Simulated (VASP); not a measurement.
**VASP 6.6.1 run: AlGaN₂**

INCAR

```
METAGGA = SCAN
LASPH = .TRUE.
SIGMA = 0.02
PREC = Accurate
EDIFF = 1E-7
NELM = 75
ISMEAR = -1
LWAVE = .FALSE.
IBRION = -1
LREAL = .TRUE.
LCHARG = .FALSE.
ENCUT = 520
NBANDS = 21
NSW = 0
ISIF = 2
```

KPOINTS

```
KPOINTS created by Atomic Simulation Environment
0
Gamma
8 8 6
0 0 0
```

POSCAR

```
Al Ga N
 1.0000000000000000
     3.1864878604000002    0.0000000000000000    0.0000000000000000
     0.0000000000000000    3.1864878604000002    0.0000000000000000
     0.0000000000000000    0.0000000000000000    4.4903888321999998
 Al  Ga  N
   1   1   2
Cartesian
  1.5932439302000001  1.5932439302000001  2.2451944161000004
  0.0000000000000000  0.0000000000000000  0.0000000000000000
  1.5932439302000001  0.0000000000000000  3.3188139051004417
  0.0000000000000000  1.5932439302000001  1.1715749270995590
```

The recommended PBE PAW datasets give the neutral cell 26 valence electrons.

Command

```
mpirun -np 1 vasp_std
```

OSZICAR

```
N       E                     dE             d eps       ncg     rms          rms(c)
DAV:   1     0.157584679045E+03    0.15758E+03   -0.13250E+04  2755   0.183E+03
DAV:   2    -0.338600591367E+02   -0.19144E+03   -0.17935E+03  2769   0.423E+02
DAV:   3    -0.559867430876E+02   -0.22127E+02   -0.21858E+02  2973   0.113E+02
DAV:   4    -0.566283047052E+02   -0.64156E+00   -0.64057E+00  3035   0.210E+01
DAV:   5    -0.566413880280E+02   -0.13083E-01   -0.13081E-01  2938   0.284E+00    0.113E+01
DAV:   6    -0.467026997808E+02    0.99387E+01   -0.10934E+01  3825   0.492E+01    0.435E+00
DAV:   7    -0.470551671971E+02   -0.35247E+00   -0.14865E+00  2575   0.104E+01    0.328E+00
DAV:   8    -0.471318725133E+02   -0.76705E-01   -0.14230E-01  3212   0.645E+00    0.625E-01
DAV:   9    -0.471233194348E+02    0.85531E-02   -0.38016E-02  3680   0.420E+00    0.214E-01
DAV:  10    -0.471237784430E+02   -0.45901E-03   -0.40970E-03  2824   0.552E-01    0.124E-01
DAV:  11    -0.471240483484E+02   -0.26991E-03   -0.53332E-04  3178   0.264E-01    0.505E-02
DAV:  12    -0.471240347024E+02    0.13646E-04   -0.10896E-04  3578   0.153E-01    0.121E-02
DAV:  13    -0.471240325209E+02    0.21815E-05   -0.12465E-05  2783   0.296E-02    0.355E-03
DAV:  14    -0.471240327093E+02   -0.18842E-06   -0.12465E-06  2958   0.999E-03    0.169E-03
DAV:  15    -0.471240316698E+02    0.10395E-05   -0.22074E-07  2050   0.392E-03    0.323E-04
DAV:  16    -0.471240313041E+02    0.36571E-06   -0.21632E-08  1470   0.137E-03    0.442E-04
DAV:  17    -0.471240314242E+02   -0.12015E-06   -0.83974E-09  1415   0.103E-03    0.870E-05
DAV:  18    -0.471240314176E+02    0.66052E-08   -0.28297E-09  1375   0.666E-04
   1 F= -.47124031E+02 E0= -.47124031E+02  d E =-.363003E-11
```

From OUTCAR

```
k-points           NKPTS =     60   k-points in BZ     NKDIM =     60   number of bands    NBANDS=     21

   NELECT =      26.0000    total number of electrons

   dimension x,y,z NGX =    24 NGY =   24 NGZ =   36
   dimension x,y,z NGXF=    48 NGYF=   48 NGZF=   72

  energy-cutoff  :      520.00
  volume of cell :       45.59
      direct lattice vectors                 reciprocal lattice vectors
     3.186487860  0.000000000  0.000000000     0.313825140  0.000000000  0.000000000
     0.000000000  3.186487860  0.000000000     0.000000000  0.313825140  0.000000000
     0.000000000  0.000000000  4.490388832     0.000000000  0.000000000  0.222697864

 k-points in reciprocal lattice and weights: KPOINTS created by Atomic Simulation Env
   0.00000000  0.00000000  0.00000000       0.003
   0.12500000  0.00000000  0.00000000       0.010
   0.25000000  0.00000000  0.00000000       0.010
   0.37500000  0.00000000  0.00000000       0.010
   0.50000000  0.00000000  0.00000000       0.005
   0.12500000  0.12500000  0.00000000       0.010
   0.25000000  0.12500000  0.00000000       0.021
   0.37500000  0.12500000  0.00000000       0.021
   ...

 E-fermi :   5.3483

 k-point     1 :       0.0000    0.0000    0.0000
  band No.  band energies     occupation
      1     -11.0679      2.00000
      2      -9.6466      2.00000
      3      -8.4154      2.00000
      4      -8.4154      2.00000
      5      -8.3495      2.00000
      6      -8.2186      2.00000
      7      -7.3396      2.00000
      8      -0.5381      2.00000
      9       2.6368      2.00000
     10       2.6368      2.00000
     11       4.7293      2.00000
     12       4.9202      2.00000
     13       4.9202      2.00000
     14       7.8982      0.00000
     15       8.9462      0.00000
     16      12.9871      0.00000
     17      16.5822      0.00000
     18      16.5822      0.00000
     19      16.7120      0.00000
     20      18.1765      0.00000
     21      20.3738      0.00000

 k-point     2 :       0.1250    0.0000    0.0000
  band No.  band energies     occupation
      1     -10.9441      2.00000
      2      -9.6482      2.00000
      3      -8.4175      2.00000
      4      -8.4131      2.00000
      5      -8.3304      2.00000
      6      -8.2283      2.00000
      7      -7.2919      2.00000
      8      -0.4081      2.00000
      9       2.0155      2.00000
     10       2.7575      2.00000
     11       4.0128      2.00000
     12       4.5859      2.00000
     13       4.8924      2.00000
     14       8.6650      0.00000
     15       9.5011      0.00000
     16      13.4274      0.00000
     17      16.2319      0.00000
     18      16.7195      0.00000
     19      16.8780      0.00000
     20      17.9870      0.00000
     21      19.9253      0.00000

 ...

  Total       -1.1734090     -1.1734090     -1.2684430      0.0000000      0.0000000     -0.0000000
  in kB      -41.2336245    -41.2336245    -44.5731207      0.0000000      0.0000000     -0.0000000
  external PRESSURE =     -42.3467899 kB  Pullay stress =       0.0000000 kB

 POSITION                                       TOTAL-FORCE (eV/Angst)
 -----------------------------------------------------------------------------------
      1.59324      1.59324      2.24519         0.000000      0.000000      0.000000
      0.00000      0.00000      0.00000         0.000000     -0.000000      0.000000
      1.59324      0.00000      3.31881         0.000000     -0.000000     -0.164476
      0.00000      1.59324      1.17157         0.000000     -0.000000      0.164476
 -----------------------------------------------------------------------------------
    total drift:                                0.000000      0.000000      0.000000

  FREE ENERGIE OF THE ION-ELECTRON SYSTEM (eV)
  ---------------------------------------------------
  free  energy   TOTEN  =       -47.1240314176 eV

  energy  without entropy=      -47.1240314176  energy(sigma->0) =      -47.12403142
```

It converged. Results: gap between bands v and c on the k mesh 2.98 eV; least direct gap on the k mesh 2.98 eV; pressure -4.2 GPa; largest force 0.16 eV/Å. Band v is the last that the valence electrons fill when counted band by band, and c is the next.

On sound settings PBE gives a gap of 2.53 eV on its mesh and a pressure of -3.2 GPa for the intended cell.

The run took about 2.3 min on one core of a shared host (Intel Xeon Platinum 8488C) and held 0.18 GiB at most.
